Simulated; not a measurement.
## BeSO4: ab initio molecular dynamics

The calculation used an electronic-structure code, DFT PBE, scalar-relativistic, plane waves, PAW. Cutoff 420 eV, shifted (0.5, 0.5, 0.5 steps) 2×2×2 k-points, Fermi–Dirac smearing of 0.22 eV. The mesh is coarse. No spin polarisation.

18 atoms, starting at 1.10 times the perfect crystal's volume (space group I-4, the cell as given, not relaxed at this level); Langevin thermostat at 2600 K (friction 0.05 fs⁻¹), fixed cell; 68 steps of 1.5 fs. The run is short and not equilibrated.

First frame:

```
Be S O
1.0
    -4.63494    0.00000    0.00000
     0.00000    0.00000   -7.12273
     2.31747   -6.95241    3.56137
Be S O
3 3 12
Direct
  0.50000 0.25000 0.00000
  0.16667 0.91667 0.33333
  0.83333 0.58333 0.66667
  0.66667 0.66667 0.33333
  0.33333 0.33333 0.66667
  0.00000 0.00000 0.00000
  0.71667 0.45867 0.17733
  0.38333 0.12533 0.51067
  0.05000 0.79200 0.84400
  0.72333 0.08733 0.91467
  0.39000 0.75400 0.24800
  0.05667 0.42067 0.58133
  0.28333 0.28133 0.82267
  0.95000 0.94800 0.15600
  0.61667 0.61467 0.48933
  0.27667 0.17267 0.08533
  0.94333 0.83933 0.41867
  0.61000 0.50600 0.75200
```

| Quantity | Value |
| --- | --- |
| Mean temperature over the second half | 2233 K |
| Mean pressure over the second half (kinetic part included) | 0.0 GPa |
| Mean potential energy above the perfect crystal (as given, at volume ratio 1; besides heat the difference comes from the volume, 10 % larger, and the crystal's own forces of up to 1.91 eV/Å and pressure of 4.5 GPa; its own run had another smearing, without effect beside its gap) | 278 meV/atom |
| Mean-square drift of Be from first to last step (mean shift of all atoms removed) | 0.06 Å² |
| Mean-square drift of O from first to last step (mean shift of all atoms removed) | 0.09 Å² |
| Mean-square drift of S from first to last step (mean shift of all atoms removed) | 0.05 Å² |

Pair distribution functions g(r), second half of the run, up to half the cell's height:

```
r (Å) Be-O   O-S
 1.25   0.0   0.0
 1.35   0.1   2.5
 1.45   2.0   9.4
 1.55   5.4  10.9
 1.65   4.5   2.6
 1.75   4.2   0.6
 1.85   2.1   0.4
 1.95   1.3   0.0
 2.05   0.6   0.0
```

Along the run (potential energy from its first value; pressure with the kinetic part):

```
t (fs) T (K)  ΔE_pot (meV/atom) P (GPa)
   0.0   2456                0.0     -6.4
   3.0   2392               11.7     -4.4
   6.0   2118               60.4     -0.7
   9.0   1807              110.7      3.3
  12.0   1836              131.7      6.2
  15.0   2296              133.3      7.3
  18.0   2139              142.9      6.5
  21.0   2350              155.9      5.5
  24.0   2498              173.1      3.9
  27.0   2784              186.8      1.5
  30.0   2222              200.5     -0.8
  33.0   2076              219.3     -2.2
  36.0   2160              254.6     -3.2
  39.0   2327              287.0     -2.9
  42.0   2478              289.3     -2.1
  45.0   2116              272.4     -2.3
  48.0   2533              249.0     -0.9
  51.0   2524              234.3      1.7
  54.0   2456              260.9      5.6
  57.0   2113              297.7      7.1
  60.0   1878              267.7      4.7
  63.0   2090              222.1      1.8
  66.0   2393              196.1     -0.9
  69.0   2886              206.7     -2.0
  72.0   2518              252.5     -2.1
  75.0   1684              312.2     -2.4
  78.0   1764              329.5     -3.5
  81.0   1826              324.3     -4.4
  84.0   1452              306.8     -5.2
  87.0   1978              271.3     -3.7
  90.0   2295              253.0     -2.7
  93.0   2166              239.9     -0.6
  96.0   2307              216.6      1.7
  99.0   2828              211.0      3.0
 102.0   3401              223.5      3.8
```

Cost: 1 run of about 7.4 core-minutes (earlier runs that led there not counted), on Arm Neoverse V2 (shared hosts).